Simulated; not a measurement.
BaF2 (Frankdicksonite):

```
Ba F
1.0
     0.00000    3.10005    3.10005
     3.10005    0.00000    3.10005
     3.10005    3.10005    0.00000
Ba F
1 2
Direct
  0.00000 0.00000 0.00000
  0.75000 0.75000 0.75000
  0.25000 0.25000 0.25000
```

| Quantity | Value |
| --- | --- |
| Program | unnamed code |
| Task | relaxation of cell and atoms |
| Functional | BLYP |
| Potentials or basis | built-in PAW |
| Cutoff | 420 eV (not typed: the program's choice for these potentials) |
| k mesh | 8 × 8 × 8 |
| Occupations | fermi-dirac, width 0.05 eV |
| Spin | no spin polarisation |

At the start: volume 19.86 Å³/atom.

Where does the relaxation end?

It ends after 7 steps and the volume is 21.00 Å³/atom (+5.7 %); space group Fm-3m (No. 225, to 0.05 Å).

The path:
```tsv
step	energy change (eV)	largest force (eV/Å)	volume (Å³)
1	0.0000	0.0000	59.58
2	-0.0193	0.0000	62.76
3	-0.0200	0.0000	62.57
4	-0.0327	0.0000	62.57
5	-0.0320	0.0000	62.93
6	-0.0318	0.0000	63.00
7	-0.0331	0.0000	63.00
```

Final structure:
```xyz
3
Lattice="0.0000 3.1581 3.1581 3.1581 0.0000 3.1581 3.1581 3.1581 0.0000" Properties=species:S:1:pos:R:3 pbc="T T T"
Ba    0.0000    0.0000    0.0000
F     4.7372    4.7372    4.7372
F     1.5791    1.5791    1.5791
```

Caveat: the plane-wave basis is chosen anew once the cell has moved, so the energies of steps on either side of that aren't comparable; the pressure holds a Pulay correction of +0.5 GPa for the finite cutoff; the PAW data sets come from PBE, with cores solved anew for the run's functional, which leaves a small shift of forces and pressure.

The BLYP cell relaxation behind this (3 atoms in its input) took 9.9 s of wall time on 2 threads of Arm Neoverse V1, with a peak memory of 0.34 GiB. The command was `dft run input.yaml --threads 2 --pin off --max-ram 5632MiB --backend cpu --events-out ev --progress --plain --runs-dir out`. The host was shared, so the time is rough. The program was a development build.
